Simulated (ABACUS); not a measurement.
TiClO:

```xyz
6
Lattice="3.3800 0.0000 0.0000 0.0000 3.7900 0.0000 0.0000 0.0000 8.0300" Properties=species:S:1:pos:R:3 pbc="T T T"
Ti    1.6900    0.0000    7.0503
Ti    0.0000    1.8950    0.9797
Cl    0.0000    0.0000    5.4604
Cl    1.6900    1.8950    2.5696
O     0.0000    0.0000    0.5220
O     1.6900    1.8950    7.5080
```

| Item | Value |
| --- | --- |
| Program | ABACUS 3.10.1 |
| Task | single point |
| Functional | PBEsol |
| Potentials or basis | PseudoDojo NC SR 0.4.1 PBEsol standard |
| Cutoff | 1143 eV |
| Density cutoff | 4572 eV |
| Basis | plane waves |
| k mesh | 8 × 7 × 4 |
| Occupations | fermi-dirac, width 0.05 eV |
| Spin | no spin polarisation |

On this cell: pressure -2.0 GPa; largest force 1.862 eV/Å; band gap on the k mesh none (metal or under the smearing width).

The same run follows on a disturbed copy (atoms moved at random, drawn with an rms of 0.05 Å):

```xyz
6
Lattice="3.3800 0.0000 0.0000 0.0000 3.7900 0.0000 0.0000 0.0000 8.0300" Properties=species:S:1:pos:R:3 pbc="T T T"
Ti    1.6945    0.0200    7.0458
Ti    0.0307    1.9123    0.9546
Cl   -0.0580    0.0139    5.5036
Cl    1.6996    1.8855    2.5778
O    -0.0095    0.0231    0.4982
O     1.6655    1.9156    7.5258
```

Problem. What changes?

Solution. The energy (extrapolated to zero smearing) moves by +4.7 meV/atom; pressure -1.1 GPa; largest force 2.476 eV/Å; band gap on the k mesh none (metal or under the smearing width).

Forces on the atoms (eV/Å):
```
Ti  -0.493  0.006  2.427
Ti  -0.160  0.039 -1.435
Cl   0.535  0.001 -1.673
Cl   0.065  0.023  0.699
O   -0.035 -0.068 -0.156
O    0.087  0.000  0.138
```

Stress tensor (GPa, compression positive):
```
-3.93  0.00 -1.38
 0.00 -2.93  0.08
-1.38  0.08  3.41
```

Caveats: there are fewer bands than atomic start orbitals, so a level may be missed at k points of high symmetry; the cell's inner coordinates are idealised or old, which leaves forces on the atoms; semilocal functionals often make such compounds metallic where correlation or magnetic order opens a gap, which also shifts bond lengths; this functional lacks dispersion, which binds the layers, so the pressure and a relaxed spacing across them are unreliable (some runs).

Of two timed runs behind this (PBEsol single point; inputs of 6 atoms), the shorter needed 1.7 min of wall time and the longer 3.5 min, on 4 MPI ranks of Intel Xeon Platinum 8488C (Sapphire Rapids). Launch command: `OMP_NUM_THREADS=1 mpirun -np 4 abacus > log`. The hosts were shared with other jobs, which can slow a run.
